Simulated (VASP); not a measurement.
# A VASP 6.6.1 single-point calculation on AlGaN2

INCAR

```
LREAL = .FALSE.
NELM = 65
EDIFF = 1E-7
SIGMA = 0.05
NSW = 0
ENCUT = 800
ISIF = 2
GGA = PE
IBRION = -1
LWAVE = .FALSE.
LASPH = .TRUE.
LCHARG = .FALSE.
NBANDS = 15
PREC = Accurate
ISMEAR = -5
```

KPOINTS

```
KPOINTS created by Atomic Simulation Environment
0
Gamma
8 8 6
0 0 0
```

POSCAR

```
Al Ga N
 1.0000000000000000
     3.1864878604000002    0.0000000000000000    0.0000000000000000
     0.0000000000000000    3.1864878604000002    0.0000000000000000
     0.0000000000000000    0.0000000000000000    4.4903888321999998
 Al  Ga  N
   1   1   2
Cartesian
  1.5932439302000001  1.5932439302000001  2.2451944161000004
  0.0000000000000000  0.0000000000000000  0.0000000000000000
  1.5932439302000001  0.0000000000000000  3.3188139051004417
  0.0000000000000000  1.5932439302000001  1.1715749270995590
```

The recommended PBE PAW datasets give the neutral cell 26 valence electrons.

Command

```
mpirun -np 1 vasp_std
```

**Question.** Predict the outcome of this run.

**Answer.** It converged. Results: gap between bands v and c on the k mesh 2.53 eV; least direct gap on the k mesh 2.53 eV; pressure -3.1 GPa; largest force 0.11 eV/Å. Band v is the last that the valence electrons fill when counted band by band, and c is the next.

OSZICAR

```
N       E                     dE             d eps       ncg     rms          rms(c)
DAV:   1     0.212677726701E+03    0.21268E+03   -0.17133E+04  1824   0.332E+03
DAV:   2    -0.677638780442E+01   -0.21945E+03   -0.21743E+03  2122   0.554E+02
DAV:   3    -0.305986664360E+02   -0.23822E+02   -0.23417E+02  2227   0.163E+02
DAV:   4    -0.313467631325E+02   -0.74810E+00   -0.74771E+00  2604   0.311E+01
DAV:   5    -0.313551926308E+02   -0.84295E-02   -0.84282E-02  2317   0.274E+00    0.114E+01
DAV:   6    -0.269260168369E+02    0.44292E+01   -0.24060E+01  2704   0.704E+01    0.370E+00
DAV:   7    -0.270114972727E+02   -0.85480E-01   -0.13518E+00  1877   0.170E+01    0.267E+00
DAV:   8    -0.270104124116E+02    0.10849E-02   -0.25267E-01  2788   0.903E+00    0.860E-01
DAV:   9    -0.269964907182E+02    0.13922E-01   -0.65248E-02  2847   0.510E+00    0.404E-01
DAV:  10    -0.269963388693E+02    0.15185E-03   -0.58531E-03  2150   0.863E-01    0.152E-01
DAV:  11    -0.269964530733E+02   -0.11420E-03   -0.10950E-03  2945   0.551E-01    0.187E-02
DAV:  12    -0.269964717869E+02   -0.18714E-04   -0.13406E-04  1996   0.128E-01    0.171E-02
DAV:  13    -0.269964741536E+02   -0.23667E-05   -0.10936E-05  2660   0.627E-02    0.603E-03
DAV:  14    -0.269964743362E+02   -0.18266E-06   -0.36866E-06  2220   0.189E-02    0.262E-03
DAV:  15    -0.269964743526E+02   -0.16407E-07   -0.37463E-07  1887   0.928E-03
   1 F= -.26996474E+02 E0= -.26996474E+02  d E =0.000000E+00
```

Standard output (part)

```
POSCAR found type information on POSCAR AlGaN
 POSCAR found :  3 types and       4 ions
 LDA part: xc-table for (Slater+PW92), standard interpolation
 POSCAR, INCAR and KPOINTS ok, starting setup
 WAVECAR not read
 entering main loop
```

On sound settings PBE gives a gap of 2.53 eV on its mesh and a pressure of -3.2 GPa for the intended cell.

Cost: the VASP run behind this (4 atoms in its input) took 60 s (wall time) on one MPI rank of Intel Xeon Platinum 8488C. The host was shared with other jobs.
